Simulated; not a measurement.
# VClO: band structure with r2SCAN

The system is VClO.

```
CELL_PARAMETERS angstrom
3.30000 0.00000 0.00000
0.00000 3.78000 0.00000
0.00000 0.00000 7.91000
ATOMIC_POSITIONS crystal
V 0.50000 0.00000 0.88520
V 0.00000 0.50000 0.11480
Cl 0.00000 0.00000 0.67210
Cl 0.50000 0.50000 0.32790
O 0.00000 0.00000 0.04580
O 0.50000 0.50000 0.95420
```

```yaml
Program: an electronic-structure code
Task: band structure
Functional: r2SCAN
Potentials_or_basis: all-electron LAPW, scalar-relativistic
Cutoff: 379 eV (chosen from the basis error)
Basis_error_allowed: 0.002 eV/atom
k_mesh: 8 × 7 × 4
Occupations: fermi-dirac, width 0.05 eV
Spin: collinear spin, ferromagnetic start
Starting_moments: "[2.0, 2.0, 0.0, 0.0, 0.0, 0.0] μB"
```

```yaml
Pressure: 1.0 GPa
Largest_force: 0.117 eV/Å
Band_gap_on_the_k_mesh: 0.32 eV, indirect (least direct gap 0.33 eV)
Band_gap_along_the_path: 0.28 eV, indirect (least direct gap 0.30 eV)
Net_moment: 4.00 μB per cell
Absolute_moment: 4.08 μB per cell
Site_moments: V +1.72; Cl +0.01; O +0.01 μB
```

Forces on the atoms (eV/Å):
```
V    0.000  0.000  0.104
V    0.000  0.000 -0.104
Cl   0.000  0.000 -0.117
Cl   0.000  0.000  0.117
O    0.000  0.000 -0.024
O    0.000  0.000  0.024
```

Stress tensor (GPa, compression positive):
```
 1.85  0.00  0.00
 0.00 -0.41  0.00
 0.00  0.00  1.42
```

Levels at the corners of the path, in eV from the valence-band top:
Spin up:
| point | band 42 | band 43 | band 44 | band 45 | band 46 | band 47 |
| --- | --- | --- | --- | --- | --- | --- |
| Γ | -1.32 | -0.76 | -0.74 | 1.36 | 1.72 | 2.30 |
| X | -0.58 | -0.44 | -0.44 | 1.06 | 1.06 | 2.36 |
| S | -0.59 | 0.00 | 0.00 | 0.30 | 0.30 | 2.86 |
| Y | -1.28 | -0.24 | -0.24 | 0.94 | 0.94 | 3.06 |
| Γ | -1.32 | -0.76 | -0.74 | 1.36 | 1.72 | 2.30 |
| Z | -1.31 | -0.76 | -0.72 | 1.29 | 1.79 | 2.26 |
| U | -0.58 | -0.46 | -0.46 | 1.07 | 1.07 | 2.30 |
| R | -0.57 | -0.05 | -0.05 | 0.29 | 0.29 | 2.85 |
Spin down:
```
point  band 36  band 37  band 38  band 39  band 40  band 41  band 42  band 43  band 44  band 45
    Γ    -3.43    -3.41    -3.12    -3.02    -2.67     2.11     2.22     2.42     2.54     2.87
    X    -4.17    -3.75    -3.75    -2.84    -2.84     2.23     2.23     2.80     2.80     2.93
    S    -4.63    -4.02    -4.02    -3.58    -3.58     1.48     1.48     3.05     3.05     3.65
    Y    -4.08    -3.51    -3.51    -3.17    -3.17     1.86     1.86     2.37     2.37     3.05
    Γ    -3.43    -3.41    -3.12    -3.02    -2.67     2.11     2.22     2.42     2.54     2.87
    Z    -3.51    -3.33    -3.27    -3.12    -2.77     2.19     2.22     2.37     2.48     2.93
    U    -4.18    -3.78    -3.78    -2.84    -2.84     2.23     2.23     2.79     2.79     2.96
    R    -4.72    -4.07    -4.07    -3.47    -3.47     1.47     1.47     3.07     3.07     3.60
```

Wall time 2.6 min on 4 threads of Arm Neoverse V2, on a shared host, peak memory 2.9 GiB.

r2SCAN opens gaps a little over a GGA but as a rule still falls short of measured ones.
